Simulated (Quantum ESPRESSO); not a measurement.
# AlAs (F-43m) in Quantum ESPRESSO: notebook, part 2 of 2

Quantum ESPRESSO 7.5. The steps go on from the part before.

### Step 5. Single point, LDA

scf.in reads:

```
&CONTROL
  calculation = 'scf'
  prefix = 'pwscf'
  outdir = './tmp'
  pseudo_dir = './pseudo'
/
&SYSTEM
  ibrav = 0
  A = 4.00279007
  nat = 2
  ntyp = 2
  ecutwfc = 80
  nbnd = 15
  occupations = 'smearing'
  smearing = 'fd'
  degauss = 0.00367493
  force_symmorphic = .true.
/
&ELECTRONS
  conv_thr = 4d-10
  electron_maxstep = 120
  mixing_beta = 0.5
/
ATOMIC_SPECIES
As    74.9216 As.upf
Al    26.9815 Al.upf
CELL_PARAMETERS alat
   0.0000000000    0.7071067806    0.7071067806
   0.7071067806    0.0000000000    0.7071067806
   0.7071067806    0.7071067806    0.0000000000
ATOMIC_POSITIONS alat
As     1.0606601710    1.0606601710    1.0606601710
Al     0.0000000000    0.0000000000    0.0000000000
K_POINTS automatic
4 4 4 0 0 0
```

nscf.in reads:

```
&CONTROL
  calculation = 'nscf'
  prefix = 'pwscf'
  outdir = './tmp'
  pseudo_dir = './pseudo'
/
&SYSTEM
  ibrav = 0
  A = 4.00279007
  nat = 2
  ntyp = 2
  ecutwfc = 80
  nbnd = 129
  occupations = 'fixed'
  force_symmorphic = .true.
/
&ELECTRONS
  conv_thr = 1d-08
  diago_full_acc = .true.
  diago_thr_init = 1d-06
/
ATOMIC_SPECIES
As    74.9216 As.upf
Al    26.9815 Al.upf
CELL_PARAMETERS alat
   0.0000000000    0.7071067806    0.7071067806
   0.7071067806    0.0000000000    0.7071067806
   0.7071067806    0.7071067806    0.0000000000
ATOMIC_POSITIONS alat
As     1.0606601710    1.0606601710    1.0606601710
Al     0.0000000000    0.0000000000    0.0000000000
K_POINTS automatic
4 4 4 0 0 0
```

Potentials or basis: PseudoDojo 0.4.1 SR LDA standard.

The run is started by

```console
$ OMP_NUM_THREADS=1 pw.x -in scf.in > scf.out
$ OMP_NUM_THREADS=1 pw.x -in nscf.in > nscf.out
```

scf.out:

```text
This program is part of the open-source Quantum ESPRESSO suite
     for quantum simulation of materials; please cite
[... 9 lines left out ...]
     --------------------
     sticks:   dense  smooth     PW     G-vecs:    dense   smooth      PW
     Sum        1261    1261    367                29603    29603    4621

     Using Slab Decomposition

     bravais-lattice index     =            0
     lattice parameter (alat)  =       7.5642  a.u.
     unit-cell volume          =     306.0343 (a.u.)^3
     number of atoms/cell      =            2
     number of atomic types    =            2
     number of electrons       =        18.00
     number of Kohn-Sham states=           15
     kinetic-energy cutoff     =      80.0000  Ry
     charge density cutoff     =     320.0000  Ry
     scf convergence threshold =      4.0E-10
     mixing beta               =       0.5000
     number of iterations used =            8  plain     mixing
     Exchange-correlation= SLA  PW   NOGX NOGC
                           (   1   4   0   0   0   0   0)

     celldm(1)=   7.564177  celldm(2)=   0.000000  celldm(3)=   0.000000
     celldm(4)=   0.000000  celldm(5)=   0.000000  celldm(6)=   0.000000

     crystal axes: (cart. coord. in units of alat)
               a(1) = (   0.000000   0.707107   0.707107 )
               a(2) = (   0.707107   0.000000   0.707107 )
               a(3) = (   0.707107   0.707107   0.000000 )

     reciprocal axes: (cart. coord. in units 2 pi/alat)
               b(1) = ( -0.707107  0.707107  0.707107 )
               b(2) = (  0.707107 -0.707107  0.707107 )
               b(3) = (  0.707107  0.707107 -0.707107 )

     PseudoPot. # 1 for As read from file:
     As.upf
     Pseudo is Norm-conserving + core correction, Zval = 15.0
     Generated using ONCVPSP code by D. R. Hamann
     Using radial grid of 1326 points,  6 beta functions with:
                l(1) =   0
                l(2) =   0
                l(3) =   1
                l(4) =   1
                l(5) =   2
                l(6) =   2

     PseudoPot. # 2 for Al read from file:
     Al.upf
     Pseudo is Norm-conserving + core correction, Zval =  3.0
     Generated using ONCVPSP code by D. R. Hamann
     Using radial grid of 1854 points,  6 beta functions with:
                l(1) =   0
                l(2) =   0
                l(3) =   1
                l(4) =   1
                l(5) =   2
                l(6) =   2

     atomic species   valence    mass     pseudopotential
     As               15.00    74.92160     As( 1.00)
     Al                3.00    26.98150     Al( 1.00)

     24 Sym. Ops. (no inversion) found

   Cartesian axes

     site n.     atom                  positions (alat units)
         1        As     tau(   1) = (   1.0606602   1.0606602   1.0606602  )
         2        Al     tau(   2) = (   0.0000000   0.0000000   0.0000000  )

     number of k points=     8  Fermi-Dirac smearing, width (Ry)=  0.0037
                       cart. coord. in units 2pi/alat
        k(    1) = (   0.0000000   0.0000000   0.0000000), wk =   0.0312500
        k(    2) = (   0.1767767   0.1767767  -0.1767767), wk =   0.2500000
        k(    3) = (  -0.3535534  -0.3535534   0.3535534), wk =   0.1250000
        k(    4) = (   0.3535534   0.0000000   0.0000000), wk =   0.1875000
        k(    5) = (  -0.1767767  -0.5303301   0.5303301), wk =   0.7500000
        k(    6) = (   0.0000000  -0.3535534   0.3535534), wk =   0.3750000
        k(    7) = (  -0.7071068   0.0000000   0.0000000), wk =   0.0937500
        k(    8) = (  -0.7071068   0.3535534   0.0000000), wk =   0.1875000

     Dense  grid:    29603 G-vectors     FFT dimensions: (  45,  45,  45)

     Initial potential from superposition of free atoms

     starting charge      17.9976, renormalised to      18.0000
     Starting wfcs are   13 randomized atomic wfcs +    2 random wfcs

     Self-consistent Calculation

     iteration #  1     ecut=    80.00 Ry     beta= 0.50
     Davidson diagonalization with overlap
     ethr =  1.00E-02,  avg # of iterations =  5.4

     Threshold (ethr) on eigenvalues was too large:
     Diagonalizing with lowered threshold

     Davidson diagonalization with overlap
     ethr =  4.04E-04,  avg # of iterations =  2.1

     total energy              =    -216.72848316 Ry
     estimated scf accuracy    <       0.07287485 Ry

     iteration #  2     ecut=    80.00 Ry     beta= 0.50
     Davidson diagonalization with overlap
     ethr =  4.05E-04,  avg # of iterations =  1.9

     total energy              =    -216.73499005 Ry
     estimated scf accuracy    <       0.00702408 Ry

     iteration #  3     ecut=    80.00 Ry     beta= 0.50
     Davidson diagonalization with overlap
     ethr =  3.90E-05,  avg # of iterations =  5.0

     total energy              =    -216.73505420 Ry
     estimated scf accuracy    <       0.00086128 Ry

     iteration #  4     ecut=    80.00 Ry     beta= 0.50
     Davidson diagonalization with overlap
     ethr =  4.78E-06,  avg # of iterations =  4.4

     total energy              =    -216.73509892 Ry
     estimated scf accuracy    <       0.00002021 Ry

     iteration #  5     ecut=    80.00 Ry     beta= 0.50
     Davidson diagonalization with overlap
     ethr =  1.12E-07,  avg # of iterations =  2.6

     total energy              =    -216.73510235 Ry
     estimated scf accuracy    <       0.00000130 Ry

     iteration #  6     ecut=    80.00 Ry     beta= 0.50
     Davidson diagonalization with overlap
     ethr =  7.20E-09,  avg # of iterations =  2.0

     total energy              =    -216.73510253 Ry
     estimated scf accuracy    <       0.00000004 Ry

     iteration #  7     ecut=    80.00 Ry     beta= 0.50
     Davidson diagonalization with overlap
     ethr =  2.30E-10,  avg # of iterations =  3.1

     total energy              =    -216.73510256 Ry
     estimated scf accuracy    <       0.00000004 Ry

     iteration #  8     ecut=    80.00 Ry     beta= 0.50
     Davidson diagonalization with overlap
     ethr =  2.30E-10,  avg # of iterations =  1.0

     total energy              =    -216.73510256 Ry
     estimated scf accuracy    <       0.00000001 Ry

     iteration #  9     ecut=    80.00 Ry     beta= 0.50
     Davidson diagonalization with overlap
     ethr =  7.00E-11,  avg # of iterations =  2.0

     End of self-consistent calculation

          k = 0.0000 0.0000 0.0000 (  3695 PWs)   bands (ev):

   -28.2331 -28.2331 -28.2331 -28.2211 -28.2211  -5.6298   6.2896   6.2896
     6.2896   8.1117  10.5208  10.5208  10.5208  14.8943  15.3477

          k = 0.1768 0.1768-0.1768 (  3705 PWs)   bands (ev):

   -28.2329 -28.2325 -28.2325 -28.2210 -28.2210  -5.0552   2.8577   5.8087
     5.8087   8.7516  11.1440  11.1440  12.5933  14.5857  14.5857

          k =-0.3536-0.3536 0.3536 (  3708 PWs)   bands (ev):

   -28.2327 -28.2321 -28.2321 -28.2209 -28.2209  -4.2182   0.6792   5.4625
     5.4625   8.2759  10.9147  10.9147  13.8605  17.2525  17.7854

          k = 0.3536 0.0000 0.0000 (  3655 PWs)   bands (ev):

   -28.2334 -28.2320 -28.2320 -28.2213 -28.2206  -4.8571   3.0256   4.9396
     4.9396   8.7696   9.9459  13.0560  13.0560  13.5925  16.4489

          k =-0.1768-0.5303 0.5303 (  3695 PWs)   bands (ev):

   -28.2331 -28.2317 -28.2316 -28.2213 -28.2206  -3.9901   1.2065   3.5313
     4.6674   8.7398  11.3632  12.5538  13.1680  16.4694  17.6986

          k = 0.0000-0.3536 0.3536 (  3709 PWs)   bands (ev):

   -28.2326 -28.2322 -28.2320 -28.2210 -28.2209  -4.2984   1.7012   3.3904
     5.3874   9.5799  11.9245  12.1333  12.4963  13.9223  16.4447

          k =-0.7071 0.0000 0.0000 (  3692 PWs)   bands (ev):

   -28.2338 -28.2311 -28.2311 -28.2216 -28.2202  -3.6747   0.8271   4.1068
     4.1068   7.6057   8.4728  16.4670  16.4671  17.8279  18.9143

          k =-0.7071 0.3536 0.0000 (  3704 PWs)   bands (ev):

   -28.2327 -28.2322 -28.2311 -28.2213 -28.2206  -3.6429   1.1726   3.0824
     3.4373  10.5288  11.8396  11.8800  12.2552  16.7545  18.5889

     the Fermi energy is     6.9477 ev

!    total energy              =    -216.73510256 Ry
     estimated scf accuracy    <          2.3E-11 Ry
     smearing contrib. (-TS)   =      -0.00000002 Ry
     internal energy E=F+TS    =    -216.73510254 Ry

     The total energy is F=E-TS. E is the sum of the following terms:
     one-electron contribution =    -135.74618056 Ry
     hartree contribution      =      75.04574336 Ry
     xc contribution           =     -48.99593929 Ry
     ewald contribution        =    -107.03872605 Ry

     convergence has been achieved in   9 iterations

=------------------------------------------------------------------------------=
   JOB DONE.
=------------------------------------------------------------------------------=
```

It took 44 s on 1 thread of Arm Neoverse V1, shared host; peak memory 0.07 GiB.

Results:

```yaml
Band_gap_on_the_k_mesh_mean-field_level: 1.32 eV, indirect (least direct gap 1.82 eV)
```

Caveat: the k mesh is coarse (spacing up to 0.48 Å⁻¹), so the values aren't converged.

### Step 6. Single point, PBE

scf.in reads:

```
&CONTROL
  calculation = 'scf'
  prefix = 'pwscf'
  outdir = './tmp'
  pseudo_dir = './pseudo'
/
&SYSTEM
  ibrav = 0
  nat = 2
  ntyp = 2
  ecutwfc = 49
  nbnd = 14
  occupations = 'smearing'
  smearing = 'fd'
  degauss = 0.00367493
  force_symmorphic = .true.
/
&ELECTRONS
  conv_thr = 4d-10
  electron_maxstep = 120
  mixing_beta = 0.5
/
ATOMIC_SPECIES
As    74.9216 As_ONCV_PBE-1.2.upf
Al    26.9815 Al_ONCV_PBE-1.2.upf
CELL_PARAMETERS angstrom
   0.0000000000    2.8304000000    2.8304000000
   2.8304000000    0.0000000000    2.8304000000
   2.8304000000    2.8304000000    0.0000000000
ATOMIC_POSITIONS crystal
As     0.7500000000    0.7500000000    0.7500000000
Al     0.0000000000    0.0000000000    0.0000000000
K_POINTS automatic
4 4 4 0 0 0
```

nscf.in reads:

```
&CONTROL
  calculation = 'nscf'
  prefix = 'pwscf'
  outdir = './tmp'
  pseudo_dir = './pseudo'
/
&SYSTEM
  ibrav = 0
  nat = 2
  ntyp = 2
  ecutwfc = 49
  nbnd = 88
  occupations = 'fixed'
  force_symmorphic = .true.
/
&ELECTRONS
  conv_thr = 1d-08
  diago_full_acc = .true.
  diago_thr_init = 1d-06
/
ATOMIC_SPECIES
As    74.9216 As_ONCV_PBE-1.2.upf
Al    26.9815 Al_ONCV_PBE-1.2.upf
CELL_PARAMETERS angstrom
   0.0000000000    2.8304000000    2.8304000000
   2.8304000000    0.0000000000    2.8304000000
   2.8304000000    2.8304000000    0.0000000000
ATOMIC_POSITIONS crystal
As     0.7500000000    0.7500000000    0.7500000000
Al     0.0000000000    0.0000000000    0.0000000000
K_POINTS automatic
4 4 4 0 0 0
```

Potentials or basis: SG15 PBE 1.2.

The run is started by

```console
$ OMP_NUM_THREADS=1 pw.x -in scf.in > scf.out
$ OMP_NUM_THREADS=1 pw.x -in nscf.in > nscf.out
```

It took 7.5 s on 1 thread of Intel Xeon 6975P-C (Granite Rapids), shared host; peak memory 0.05 GiB.

It converged, with:

- Band gap on the k mesh, mean-field level: 1.40 eV, indirect (least direct gap 2.03 eV)

Levels at points of the mesh, in eV from the valence-band top:
| k point | band 6 | band 7 | band 8 | band 9 | band 10 | band 11 |
| --- | --- | --- | --- | --- | --- | --- |
| (0.00, 0.00, 0.00) | 0.00 | 0.00 | 0.00 | 2.03 | 4.25 | 4.25 |
| (0.00, 0.00, -0.50) | -5.59 | -0.83 | -0.83 | 2.11 | 4.65 | 4.65 |
| (0.00, -0.50, -0.50) | -5.45 | -2.19 | -2.19 | 1.40 | 2.27 | 10.32 |

Caveat: the k mesh is coarse (spacing up to 0.48 Å⁻¹), so the values aren't converged.

### Step 7. Single point, PBEsol

scf.in, as its differences from that of step 6:

```diff
@@ -10,4 +10,4 @@
   ntyp = 2
-  ecutwfc = 49
-  nbnd = 14
+  ecutwfc = 104
+  nbnd = 20
   occupations = 'smearing'
@@ -23,4 +23,4 @@
 ATOMIC_SPECIES
-As    74.9216 As_ONCV_PBE-1.2.upf
-Al    26.9815 Al_ONCV_PBE-1.2.upf
+As    74.9216 As.upf
+Al    26.9815 Al.upf
 CELL_PARAMETERS angstrom
@@ -33,2 +33,2 @@
 K_POINTS automatic
-4 4 4 0 0 0
+8 8 8 0 0 0
```

nscf.in, as its differences from that of step 6:

```diff
@@ -10,4 +10,4 @@
   ntyp = 2
-  ecutwfc = 49
-  nbnd = 88
+  ecutwfc = 104
+  nbnd = 93
   occupations = 'fixed'
@@ -21,4 +21,4 @@
 ATOMIC_SPECIES
-As    74.9216 As_ONCV_PBE-1.2.upf
-Al    26.9815 Al_ONCV_PBE-1.2.upf
+As    74.9216 As.upf
+Al    26.9815 Al.upf
 CELL_PARAMETERS angstrom
```

Potentials or basis: PseudoDojo 0.4 SR PBEsol stringent.

The run is started by

```console
$ OMP_NUM_THREADS=1 pw.x -in scf.in > scf.out
$ OMP_NUM_THREADS=1 pw.x -in nscf.in > nscf.out
```

scf.out:

```text
This program is part of the open-source Quantum ESPRESSO suite
     for quantum simulation of materials; please cite
[... 9 lines left out ...]
     --------------------
     sticks:   dense  smooth     PW     G-vecs:    dense   smooth      PW
     Sum        1639    1639    475                43895    43895    6855

     Using Slab Decomposition

     bravais-lattice index     =            0
     lattice parameter (alat)  =       7.5642  a.u.
     unit-cell volume          =     306.0343 (a.u.)^3
     number of atoms/cell      =            2
     number of atomic types    =            2
     number of electrons       =        26.00
     number of Kohn-Sham states=           20
     kinetic-energy cutoff     =     104.0000  Ry
     charge density cutoff     =     416.0000  Ry
     scf convergence threshold =      4.0E-10
     mixing beta               =       0.5000
     number of iterations used =            8  plain     mixing
     Exchange-correlation= PBESOL
                           (   1   4  10   8   0   0   0)
[... 280 lines left out ...]

          k =-0.7071 0.0000 0.0000 (  5466 PWs)   bands (ev):

  -176.7113-120.2838-120.2838-120.2838 -27.5122 -27.5095 -27.5095 -27.5007
   -27.4992  -3.0263   1.4632   4.7158   4.7158   8.2250   9.1261  17.1641
    17.1641  18.5459  19.5485  19.5488

          k = 0.3536 0.1768 0.0000 (  5479 PWs)   bands (ev):
[... 31 lines left out ...]
  -176.7113-120.2838-120.2838-120.2838 -27.5110 -27.5106 -27.5098 -27.5002
   -27.4997  -3.1987   1.9086   3.5158   4.9979  10.4975  12.1072  12.8965
    14.6361  15.4321  16.8272  20.9627

          k =-0.7071 0.1768-0.0000 (  5488 PWs)   bands (ev):

  -176.7113-120.2838-120.2838-120.2838 -27.5118 -27.5099 -27.5095 -27.5005
   -27.4994  -3.0102   1.6153   4.1837   4.3363   9.3027  10.2429  14.9641
    15.7124  17.4165  19.2732  19.3800

          k =-0.7071 0.3536 0.0000 (  5520 PWs)   bands (ev):

  -176.7113-120.2838-120.2838-120.2838 -27.5111 -27.5106 -27.5095 -27.5003
   -27.4996  -2.9938   1.8152   3.6888   4.0441  11.1387  12.5184  12.5434
    12.8900  17.4377  19.2663  19.4242

     the Fermi energy is     7.5705 ev

!    total energy              =    -614.89403029 Ry
     estimated scf accuracy    <          3.2E-12 Ry
     smearing contrib. (-TS)   =      -0.00000000 Ry
     internal energy E=F+TS    =    -614.89403029 Ry

     The total energy is F=E-TS. E is the sum of the following terms:
     one-electron contribution =    -602.00624234 Ry
     hartree contribution      =     284.96941675 Ry
     xc contribution           =     -56.92649254 Ry
     ewald contribution        =    -240.93071217 Ry

     convergence has been achieved in   9 iterations

=------------------------------------------------------------------------------=
   JOB DONE.
=------------------------------------------------------------------------------=
```

It took 90 s on 1 thread of Arm Neoverse V1, shared host; peak memory 0.12 GiB.

What came out:

- Band gap on the k mesh, mean-field level: 1.32 eV, indirect (least direct gap 1.95 eV)

Caveat: the k mesh is coarse (spacing up to 0.48 Å⁻¹), so the values aren't converged. A hybrid or GW would open this gap; PBEsol tends to underestimate it.

### Step 8. Overview

```tsv
level	potentials or basis	k mesh	cutoff (eV)	k mesh of the self-consistent run	form of the LDA	gap on the mesh (eV)
PBEsol	PseudoDojo 0.4 SR PBEsol stringent	3 × 3 × 3	1415	-	-	1.82
PBEsol	PseudoDojo 0.4.1 SR PBEsol standard	4 × 4 × 4	1143	-	-	1.29
PBE	PseudoDojo 0.4 SR PBE stringent	4 × 4 × 4	1415	8 × 8 × 8	-	1.44
LDA	PseudoDojo 0.4.1 SR LDA standard	4 × 4 × 4	1088	-	PW92	1.32
PBE	SG15 PBE 1.2	4 × 4 × 4	667	-	-	1.40
PBEsol	PseudoDojo 0.4 SR PBEsol stringent	4 × 4 × 4	1415	8 × 8 × 8	-	1.32
```

Alike in all rows: task single point; no spin polarisation; cell as given; smearing fixed; the mesh is coarse, so values aren't converged.

Caveats: all runs use coarse meshes; a mesh with odd counts misses the zone's faces, so its gaps can be larger than the crystal's (some runs); an odd mesh through Γ misses points on the zone boundary, where band edges often lie (some runs).

Total energies depend on the potentials used, so only differences within one code and one set of settings carry meaning.
